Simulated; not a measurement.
**NiPt: the effect of functional**

Crystal: NiPt.

```
Pt Ni
1.0
     2.67331    0.00000    0.00000
     0.00000    2.67331    0.00000
     0.00000    0.00000    3.52996
Pt Ni
1 1
Cartesian
  0.0000 0.0000 0.0000
  1.3367 1.3367 1.7650
```

The cell comes from a database or a generator and needn't be the stable form of this composition.

The cell isn't the ideal one: volume scaled by 0.96.

Alike in all runs:

* Program: an electronic-structure code
* Task: single point
* Potentials or basis: all-electron LAPW, scalar-relativistic
* Cutoff: 301 eV (chosen from the basis error)
* Basis error allowed: 0.001 eV/atom
* k mesh: 10 × 10 × 8
* Occupations: fermi-dirac, width 0.05 eV
* Spin: collinear spin, ferromagnetic start
* Starting moments: [0.0, 1.0] μB

```tsv
functional	pressure (GPa)	moment (μB)
LDA	-2.6	0.82
PBEsol	?	?
r2SCAN	10.5	1.31
```

Task: What does the run with functional PBEsol give?

Result: Pressure 4.8 GPa; moment 1.04 μB.

Wall-clock times with 2 atoms in the input: LDA single point, 63 s; PBEsol single point, 70 s; r2SCAN single point, 2.2 min. They ran on 2 threads of Arm Neoverse V1. This isn't a like-for-like benchmark. The hosts were shared, so the times are rough. The program was a development build.
